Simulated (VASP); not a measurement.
# PbO2 (Fm-3m) in VASP: notebook

The runs below take PbO2 through single point, with PBEsol.

All numbers are computed with VASP 6.6.1; they aren't measurements. Logs are shortened: lines on timing, memory, paths and dates and some standing lists are left out, and cuts for length are marked.

### 1 Starting point

The structure is cubic, space group Fm-3m (No. 225). Conventional cell: a = 5.404 Å, b = 5.404 Å, c = 5.404 Å, α = 90.00°, β = 90.00°, γ = 90.00°. Around Pb (site symmetry m-3m) lie 8 O at 2.34 Å. O (site symmetry -43m) is surrounded by 4 Pb at 2.34 Å.

The cell comes from a database or a generator and needn't be the stable form of this composition.

### 2 Single point, PBEsol

Contents of INCAR:

```
ADDGRID  = F            
ALGO     = Normal         # electronic algorithm
EDIFF    = 1E-7           # SCF threshold, eV
ENCUT    = 280            # plane-wave cutoff, eV
GGA      = PS             # functional
ISIF     = 2              # what is computed and relaxed
ISMEAR   = 0              # smearing method
LASPH    = T              # aspherical terms in the spheres
LCHARG   = F              # write CHGCAR
LREAL    = F              # projectors in reciprocal space
LWAVE    = F              # write WAVECAR
NELM     = 100            # most SCF steps
PREC     = Accurate       # precision mode
SIGMA    = 0.05           # smearing width, eV
```

Contents of KPOINTS:

```
k-points
0
Gamma
  3 3 3
```

Contents of POSCAR:

```
PbO2
1.0
    0.0000000000      2.7019920000      2.7019920000
    2.7019920000      0.0000000000      2.7019920000
    2.7019920000      2.7019920000      0.0000000000
Pb O
1 2
Direct
    0.0000000000      0.0000000000      0.0000000000
    0.7500000000      0.7500000000      0.7500000000
    0.2500000000      0.2500000000      0.2500000000
```

Potentials or basis: VASP PAW PBE potentials, release 64 (Pb, O).

Command:

```bash
> cat potpaw_PBE.64/Pb/POTCAR potpaw_PBE.64/O/POTCAR > POTCAR
> mpirun -np 1 vasp_std > vasp.out
```

OUTCAR:

```text
EDIFF = 1E-7
   ENCUT = 280
   GGA = PS
   ISIF = 2
   ISMEAR = 0
   LASPH = T
   LREAL = F
   NELM = 100
   PREC = Accurate

 Found      4 irreducible k-points:

 Following reciprocal coordinates:
            Coordinates               Weight
  0.000000  0.000000  0.000000      1.000000
  0.333333  0.000000  0.000000      8.000000
  0.333333  0.333333  0.000000      6.000000
 -0.333333  0.333333  0.000000     12.000000
   k-points           NKPTS =      4   k-points in BZ     NKDIM =      4   number of bands    NBANDS=     12
   number of dos      NEDOS =    301   number of ions     NIONS =      3
   total plane-waves  NPLWV =  13824
   dimension x,y,z NGX =    24 NGY =   24 NGZ =   24
   dimension x,y,z NGXF=    48 NGYF=   48 NGZF=   48
   ions per type =               1   2
   NGX,Y,Z   is equivalent  to a cutoff of  10.44, 10.44, 10.44 a.u.
   NGXF,Y,Z  is equivalent  to a cutoff of  20.88, 20.88, 20.88 a.u.
 SYSTEM =  unknown system
   PREC   = accura    normal or accurate (medium, high low for compatibility)
   ISTART =      0    job   : 0-new  1-cont  2-samecut
   ICHARG =      2    charge: 1-file 2-atom 10-const
   ISPIN  =      1    spin polarized calculation?
   LNONCOLLINEAR =      F non collinear calculations
   LSORBIT =      F    spin-orbit coupling
   LASPH  =      T    aspherical Exc in radial PAW
   ENCUT  =  280.0 eV  20.58 Ry    4.54 a.u.   5.21  5.21  5.21*2*pi/ulx,y,z
   NELM   =    100;   NELMIN=  2; NELMDL= -5     # of ELM steps
   EDIFF  = 0.1E-06   stopping-criterion for ELM
   LREAL  =      F    real-space projection
   EDIFFG = 0.1E-05   stopping-criterion for IOM
   NSW    =      0    number of steps for IOM
   IBRION =     -1    ionic relax: 0-MD 1-quasi-New 2-CG
   NFREE  =      0    steps in history (QN), initial steepest desc. (CG)
   ISIF   =      2    stress and relaxation
   ISYM   =      2    0-nonsym 1-usesym 2-fastsym
   POTIM  = 0.5000    time-step for ionic-motion
   TEBEG  =    0.0;   TEEND  =   0.0 temperature during run
   PSTRESS=    0.0 pullay stress
   NELECT =      16.0000    total number of electrons
   NUPDOWN=      -1.0000    fix difference up-down
   EMIN   =  10.00;   EMAX   =-10.00  energy-range for DOS
   EFERMI =   0.00;   METHOD = LEGACY
   ISMEAR =     0;   SIGMA  =   0.05  broadening in eV -4-tet -1-fermi 0-gaus
   EFERMI_NEDOS =   21; number of points for ismear=-14 and -15
   IALGO  =     38    algorithm
   IMIX   =      4    mixing-type and parameters
     AMIX     =   0.40;   BMIX     =  1.00
     AMIX_MAG =   1.60;   BMIX_MAG =  1.00
  volume/ion in A,a.u.               =      13.15        88.75
  Fermi-wavevector in a.u.,A,eV,Ry     =   1.211772  2.289916 19.978664  1.468390
  Thomas-Fermi vector in A             =   2.347277
   LORBIT       =      0    0 simple, 1 ext, 2 COOP (PROOUT), +10 PAW based schemes
   GGA     = PS    functional components
   LHFCALC =     F    Hartree Fock is set to
   AEXX    =    0.0000 exact exchange contribution
   IVDW    =     0    specifies the selected vdW correction
   LEPSILON=     F    determine dielectric tensor
   LRPA    =     F    only Hartree local field effects (RPA)
 non-spin polarized calculation
 Gauss-broadening in eV      SIGMA  =   0.05
  energy-cutoff  :      280.00
  volume of cell :       39.45
 maximum number of plane-waves:       432
 NGX is ok and might be reduce to    24
   NGX = 11   NGY = 11   NGZ = 11

 number of electron      16.0000010 magnetization

 Free energy of the ion-electron system (eV)
  ---------------------------------------------------
  ext. energy  EPLUGINS =         0.00000000
  ---------------------------------------------------
  free energy    TOTEN  =       -17.26002627 eV

  energy without entropy =      -17.25520810  energy(sigma->0) =      -17.25761718

 E-fermi :   3.4674     XC(G=0): -11.3064

 val. band max:        3.4184557006   @ k =  -0.3333   0.3333   0.0000
 cond. band min:       5.1181255376   @ k =   0.3333   0.3333   0.0000
 fundamental gap:      1.6996698370
 Fermi energy:         3.4673519391

 k-point     1 :       0.0000    0.0000    0.0000
  band No.  band energies     occupation
      1     -14.8712      2.00000
      2     -12.0788      2.00000
      3       0.8521      2.00000
      4       1.6475      2.00000
      5       1.6475      2.00000
      6       1.6475      2.00000
      7       2.5684      2.00000
      8       2.5684      2.00000
      9       2.5684      2.00000
     10      10.6134      0.00000
     11      10.6134      0.00000
     12      10.6134      0.00000

 k-point     2 :       0.3333    0.0000    0.0000
  band No.  band energies     occupation
      1     -14.0238      2.00000
      2     -12.4396      2.00000
      3      -2.3369      2.00000
      4       0.6607      2.00000
      5       1.1113      2.00000
      6       1.1113      2.00000
      7       2.3062      2.00000
      8       2.3062      2.00000
      9       5.7136      0.00000
     10      10.4224      0.00000
     11      12.4379      0.00000
     12      12.4380      0.00000

 k-point     3 :       0.3333    0.3333    0.0000
  band No.  band energies     occupation
      1     -13.9185      2.00000
      2     -12.2165      2.00000
      3      -3.5076      2.00000
      4      -0.3380      2.00000
      5      -0.3380      2.00000
      6       2.9477      2.00000
      7       3.2794      2.00000
      8       3.2794      2.00000
      9       5.1181      0.00000
     10       9.0716      0.00000
     11      13.6337      0.00000
     12      13.6337      0.00000

 k-point     4 :      -0.3333    0.3333    0.0000
  band No.  band energies     occupation
      1     -12.9811      2.00000
      2     -12.9765      2.00000
      3      -4.1135      2.00000
      4      -0.3764      2.00000
      5      -0.0555      2.00000
      6       1.8896      2.00000
      7       3.0124      2.00000
      8       3.4185      1.83333
      9       6.0707      0.00000
     10      11.8787      0.00000
     11      12.1439      0.00000
     12      13.9336      0.00000

------------------------ aborting loop because EDIFF is reached ----------------------------------------

  FORCE on cell =-STRESS in cart. coord.  units (eV):
  Direction    XX          YY          ZZ          XY          YZ          ZX
  --------------------------------------------------------------------------------------
  -------------------------------------------------------------------------------------
  Total      -14.5876996    -14.5876996    -14.5876996     -0.0000000     -0.0000000      0.0000000
  in kB     -592.4002364   -592.4002364   -592.4002364     -0.0000000     -0.0000000      0.0000000
  external PRESSURE =    -592.4002364 kB  Pullay stress =       0.0000000 kB

 VOLUME and BASIS-vectors are now :
 -----------------------------------------------------------------------------
  energy-cutoff  :      280.00
  volume of cell :       39.45
      direct lattice vectors                 reciprocal lattice vectors
     0.000000000  2.701992000  2.701992000    -0.185048660  0.185048660  0.185048660
     2.701992000  0.000000000  2.701992000     0.185048660 -0.185048660  0.185048660
     2.701992000  2.701992000  0.000000000     0.185048660  0.185048660 -0.185048660

 POSITION                                       TOTAL-FORCE (eV/Angst)
 -----------------------------------------------------------------------------------
      0.00000      0.00000      0.00000         0.000000      0.000000     -0.000000
      4.05299      4.05299      4.05299         0.000000      0.000000      0.000000
      1.35100      1.35100      1.35100        -0.000000     -0.000000     -0.000000
 -----------------------------------------------------------------------------------
    total drift:                                0.000000      0.000000      0.000000

  FREE ENERGIE OF THE ION-ELECTRON SYSTEM (eV)
  ---------------------------------------------------
  free  energy   TOTEN  =       -17.2600262666 eV

  energy  without entropy=      -17.2552081029  energy(sigma->0) =      -17.25761718
```

Run time: 7.5 s. Hardware: 1 thread of AMD EPYC 7R43 (Zen 3), shared host; peak memory 0.09 GiB.

The run converged, but a check on its numbers failed (symmetry, net force, bounds or a known fault of this set-up), so they aren't taken as properties of the crystal.

Caveat: the k mesh is coarse (spacing up to 0.67 Å⁻¹), so the values aren't converged; the cutoff lies under the usual one of these potentials, so the numbers hold a large basis-set error; the pressure on the cell as given is tens of GPa; the PAW data sets were made with another functional, which shifts forces and pressure a little.

### 3 Single point, PBEsol

Edit INCAR of step 2 so:

```diff
@@ -3,3 +3,3 @@
 EDIFF    = 1E-7           # SCF threshold, eV
-ENCUT    = 280            # plane-wave cutoff, eV
+ENCUT    = 650            # plane-wave cutoff, eV
 GGA      = PS             # functional
```

Contents of KPOINTS:

```
k-points
0
Gamma
  2 2 2
```

POSCAR is that of step 2.

Potentials or basis: VASP PAW PBE potentials, release 64 (Pb, O).

Command:

```bash
> cat potpaw_PBE.64/Pb/POTCAR potpaw_PBE.64/O/POTCAR > POTCAR
> mpirun -np 1 vasp_std > vasp.out
```

Run time: 9.9 s. Hardware: 1 thread of AMD EPYC 7R43 (Zen 3), shared host; peak memory 0.15 GiB.

The run converged, but some of its settings lie outside the range that counts as converged, so its numbers aren't taken as properties of the crystal.

Results:

| Item | Value |
| --- | --- |
| Free energy | -16.9306 eV |
| Pressure | -3.6 GPa |
| Band gap on the k mesh | none (metal or under the smearing width) |

Caveat: the k mesh is coarse (spacing up to 1.01 Å⁻¹), so the values aren't converged; the PAW data sets were made with another functional, which shifts forces and pressure a little.

### 4 Single point, PBEsol

Edit INCAR of step 3 so:

```diff
@@ -3,3 +3,3 @@
 EDIFF    = 1E-7           # SCF threshold, eV
-ENCUT    = 650            # plane-wave cutoff, eV
+ENCUT    = 340            # plane-wave cutoff, eV
 GGA      = PS             # functional
```

Contents of KPOINTS:

```
k-points
0
Gamma
  3 3 3
```

POSCAR is that of step 3.

Command:

```bash
> cat potpaw_PBE.64/Pb/POTCAR potpaw_PBE.64/O/POTCAR > POTCAR
> mpirun -np 1 vasp_std > vasp.out
```

Run time: 6.1 s. Hardware: 1 thread of AMD EPYC 7R43 (Zen 3), shared host; peak memory 0.1 GiB.

The run converged, but a check on its numbers failed (symmetry, net force, bounds or a known fault of this set-up), so they aren't taken as properties of the crystal.

Caveat: the k mesh is coarse (spacing up to 0.67 Å⁻¹), so the values aren't converged; the cutoff lies under the usual one of these potentials, so the numbers hold a large basis-set error; the PAW data sets were made with another functional, which shifts forces and pressure a little.

### 5 Single point, PBEsol

Edit INCAR of step 4 so:

```diff
@@ -3,3 +3,3 @@
 EDIFF    = 1E-7           # SCF threshold, eV
-ENCUT    = 340            # plane-wave cutoff, eV
+ENCUT    = 400            # plane-wave cutoff, eV
 GGA      = PS             # functional
```

KPOINTS is that of step 4.

POSCAR is that of step 4.

Command:

```bash
> cat potpaw_PBE.64/Pb/POTCAR potpaw_PBE.64/O/POTCAR > POTCAR
> mpirun -np 1 vasp_std > vasp.out
```

Run time: 8.2 s. Hardware: 1 thread of AMD EPYC 7R43 (Zen 3), shared host; peak memory 0.12 GiB.

These settings aren't checked as converged: the numbers below hold their error.

Results:

```
Free energy            : -17.0184 eV
Band gap on the k mesh : none (metal or under the smearing width)
```

Caveat: the k mesh is coarse (spacing up to 0.67 Å⁻¹), so the values aren't converged; the cutoff is under 1.25 times the usual one of these potentials, so pressure, stress and relaxed cells hold a basis-set (Pulay) error; the PAW data sets were made with another functional, which shifts forces and pressure a little.

### 6 Single point, PBEsol

Edit INCAR of step 5 so:

```diff
@@ -3,3 +3,3 @@
 EDIFF    = 1E-7           # SCF threshold, eV
-ENCUT    = 400            # plane-wave cutoff, eV
+ENCUT    = 460            # plane-wave cutoff, eV
 GGA      = PS             # functional
```

KPOINTS is that of step 5.

POSCAR is that of step 5.

Potentials or basis: VASP PAW PBE potentials, release 64 (Pb, O).

Command:

```bash
> cat potpaw_PBE.64/Pb/POTCAR potpaw_PBE.64/O/POTCAR > POTCAR
> mpirun -np 1 vasp_std > vasp.out
```

Run time: 9.1 s. Hardware: 1 thread of AMD EPYC 7R43 (Zen 3), shared host; peak memory 0.12 GiB.

These settings aren't checked as converged: the numbers below hold their error.

Results:

- Free energy: -16.9984 eV
- Pressure: -7.3 GPa
- Band gap on the k mesh: none (metal or under the smearing width)

Caveat: the k mesh is coarse (spacing up to 0.67 Å⁻¹), so the values aren't converged; the cutoff is under 1.25 times the usual one of these potentials, so pressure, stress and relaxed cells hold a basis-set (Pulay) error; the PAW data sets were made with another functional, which shifts forces and pressure a little.

### 7 For comparison

An earlier run on the cell as given: functional PBE; potentials or basis VASP PAW PBE potentials, release 64 (Pb_d, O); cutoff 520 eV; k mesh 9 × 9 × 9; occupations fermi-dirac, width 0.05 eV; no spin polarisation.

- Pressure: 0.6 GPa
- Band gap on the k mesh: none (metal or under the smearing width)
